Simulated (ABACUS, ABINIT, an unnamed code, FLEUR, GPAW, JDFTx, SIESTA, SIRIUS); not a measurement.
MgBr2: programs and potentials compared

```
CELL_PARAMETERS angstrom
3.81000 0.00000 0.00000
-1.90500 3.29956 0.00000
0.00000 0.00000 6.26000
ATOMIC_POSITIONS crystal
Br 0.65492 0.32592 0.75235
Br 0.32416 0.66408 0.25718
Mg 0.00177 0.00699 0.99622
```

Atoms were shifted at random by some hundredths of an Å from the given cell, which wasn't relaxed again for these runs.

Alike in all runs: task single point; functional PBEsol; k mesh 8 × 8 × 5; occupations fermi-dirac, width 0.05 eV; no spin polarisation; no spin-orbit coupling. Pressure is positive in compression and, in plane waves, holds the error of the finite cutoff.

| program and potentials | plane-wave cutoff (eV) | notes | pressure (GPa) | largest force (eV/Å) | energy over the undisturbed cell (meV/atom) |
| --- | --- | --- | --- | --- | --- |
| FLEUR, all-electron, FLAPW | - | - | - | 0.657 | 8.62 |
| SIESTA, files PseudoDojo sr-pbesol-0.4.1-standard, DZP (energy shift 0.003 Ry; two zetas on semicore shells) | - | atomic basis | -0.01 | 0.443 | 6.45 |
| SIRIUS, PseudoDojo 0.4.1 PBEsol standard (scalar relativistic) | 1152 | - | -1.15 | 0.653 | - |
| ABACUS, PseudoDojo NC SR 0.4.1 PBEsol standard, plane waves | 1143 | - | -1.15 | 0.652 | 8.65 |
| JDFTx, PseudoDojo-SR-PBEsol-0.4.1-standard with smoothed tails | 1143 | - | -1.15 | 0.653 | 8.60 |
| GPAW, PAW data sets generated for this functional | 800 | - | -1.12 | 0.654 | - |
| unnamed code, all-electron LAPW, scalar-relativistic | - | - | -1.16 | 0.657 | - |
| ABINIT, PseudoDojo NC SR PBEsol v0.4.1 standard | 1143 | - | -1.15 | 0.655 | 8.65 |

Force on atom 2 (Br), eV/Å:

```
                                                                                      program and potentials      x      y       z
                                                                                  FLEUR, all-electron, FLAPW  0.021  0.026  -0.656
SIESTA, files PseudoDojo sr-pbesol-0.4.1-standard, DZP (energy shift 0.003 Ry; two zetas on semicore shells)  0.030  0.039  -0.389
                                              SIRIUS, PseudoDojo 0.4.1 PBEsol standard (scalar relativistic)  0.021  0.026  -0.652
                                                 ABACUS, PseudoDojo NC SR 0.4.1 PBEsol standard, plane waves  0.021  0.028  -0.652
                                              JDFTx, PseudoDojo-SR-PBEsol-0.4.1-standard with smoothed tails  0.021  0.026  -0.652
                                                           GPAW, PAW data sets generated for this functional  0.021  0.027  -0.654
                                                             unnamed, all-electron LAPW, scalar-relativistic  0.021  0.026  -0.657
                                                             ABINIT, PseudoDojo NC SR PBEsol v0.4.1 standard  0.021  0.028  -0.654
```

The pressure spans -1.16 (unnamed code, all-electron LAPW, scalar-relativistic) to -0.01 GPa (SIESTA, files PseudoDojo sr-pbesol-0.4.1-standard, DZP (energy shift 0.003 Ry; two zetas on semicore shells)), with all-electron results at -1.16. Rows in atomic bases carry the error of their basis and grid, which can be large.

The functional is the same throughout but for its coding, so the spread measures potentials, basis and numerics; runs on potential files found faulty are left out.

Run times (inputs of 3 atoms): PBEsol single point in the unnamed code, 49 s on 2 threads. The hosts were shared, and the unnamed code was a development build.
